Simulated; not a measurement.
## MnI₂ (P-3m1)

Level of theory: DFT PBE+D3(BJ), scalar-relativistic, plane waves, PAW.

Cutoff 420 eV; k points 9×9×4 on the computed 3-atom cell (Γ-centred); Gaussian smearing, width 0.02 eV; collinear spin from starting moments 4.87 0.12 0.12 μB.

The structure is relaxed at this level of theory with its symmetry kept. Whether it is the stable form of this composition wasn't checked.

Symmetry: P-3m1, No. 164, trigonal system. The conventional cell has a = 4.074 Å, b = 4.074 Å, c = 6.729 Å, α = 90.00°, β = 90.00°, γ = 120.00°. Mn (site symmetry -3m) is surrounded by 6 I at 2.88 Å. Around I (site symmetry 3m) lie 3 Mn at 2.88 Å.

```
Volume per atom                                             : 217.6 bohr³
Kohn–Sham band gap                                          : 0.93 eV
Löwdin character of the top 1 eV of the valence band        : I 5p 67 %, Mn 3d 31 %
Löwdin character of the lowest 1 eV of the conduction band  : Mn 3d 92 % (semilocal functionals without a Hubbard U place empty 3d levels too low)
Bader charges (e)                                           : Mn (1 in the cell) 1.05, I (2 in the cell) -0.53
Total moment                                                : 5.00 μB per cell
Site moments (μB; atoms counted from 1 over the whole cell) : Mn (atom 1) 4.43, I (atom 2) 0.11, I (atom 3) 0.11
```

Spin-orbit coupling is left out, which matters for the bands of heavy elements. The cell holds one magnetic atom, so it can only be ferromagnetic; an antiferromagnetic order may lie lower.

Only this magnetic start was tried.

Cost: 1 run of about 0.97 core-minutes, on Arm Neoverse V2 (shared hosts).